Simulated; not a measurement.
Write a Python script for the Python package of the program (0.2.0) that makes a convergence test of the plane-wave cutoff of CaHfO3, space group Pm-3m. Use (first run): PBEsol, PAW, cutoff 300 eV, 5×5×5 k-points, fixed occupations, D4 dispersion. The script varies cutoff (eV): 300, 350, 400, 450.

```yaml
crystal:
  lattice:
    - [4.06701, 0.00000, 0.00000]
    - [0.00000, 4.06701, 0.00000]
    - [0.00000, 0.00000, 4.06701]
  atoms:
    - { symbol: Ca, position: [0.00000, 0.00000, 0.00000] }
    - { symbol: Hf, position: [0.50000, 0.50000, 0.50000] }
    - { symbol: O, position: [0.50000, 0.50000, 0.00000] }
    - { symbol: O, position: [0.50000, 0.00000, 0.50000] }
    - { symbol: O, position: [0.00000, 0.50000, 0.50000] }
```

`ecut_cahfo3.py`:
```python
"""Convergence of CaHfO3 with the plane-wave cutoff."""

import warnings

import dft as az

MESH = (5, 5, 5)
MIXING_BETA = 0.5
OCCUPATIONS = "fixed"
VDW = "D4"

warnings.simplefilter("ignore", az.DeckWarning)

crystal = (
    az.Lattice.of((4.06701, 0.0, 0.0), (0.0, 4.06701, 0.0), (0.0, 0.0, 4.06701))
    .atom("Ca", (0.0, 0.0, 0.0))
    .atom("Hf", (0.5, 0.5, 0.5))
    .atom("O", (0.5, 0.5, 0.0))
    .atom("O", (0.5, 0.0, 0.5))
    .atom("O", (0.0, 0.5, 0.5))
)

setup = (
    crystal.calculation()
    .kpoints(mesh=MESH)
    .mixing("anderson", beta=MIXING_BETA)
    .occupations(OCCUPATIONS)
    .functional(az.Functional.PBESOL, dispersion=VDW)
    .scf(algorithm="direct_min")
)

rows = []
for value in [300, 350, 400, 450]:
    r = setup.basis(value).run(threads=1, pin="off").report
    rows.append((value, r["free_energy_ev"] / len(r["lattice"]["sites"]), r["n_iterations"], r["n_pw"]))

print(" cutoff (eV)   F/atom (eV)    iterations   plane waves")
for row in rows:
    print(f"{str(row[0]):>12s}  {row[1]:12.5f}  {row[2]:12d}  {row[3]:12d}")

# differences from the last row
for row in rows[:-1]:
    shift = 1000 * (row[1] - rows[-1][1])
    print(f"{row[0]}: {shift:+.2f} meV/atom" + ("  (within 2 meV)" if abs(shift) < 2 else ""))
```

Running `python ecut_cahfo3.py` prints:
```text
 cutoff (eV)   F/atom (eV)    iterations   plane waves
         300   -3816.37004             6           751
         350   -3816.60980             7          1021
         400   -3816.65854             7          1213
         450   -3816.66688             7          1419
300: +296.83 meV/atom
350: +57.08 meV/atom
400: +8.33 meV/atom
```

Notes:
- No spin polarisation was allowed.
- Spin-orbit coupling, which matters for elements this heavy, is left out.
- The structure comes from a database of computed cells and needn't be a stable or known phase.
- Shifts are counted from the last row, which is itself no proven limit.
- The script silences the warnings on its input, which a real study should read.
- It ran for 17 s on 1 thread of Intel(R) Xeon(R) 6975P-C (Granite Rapids), on a shared host, peak memory 0.44 GiB.

(Lines on the test bed's own set-up are left out of the output.)
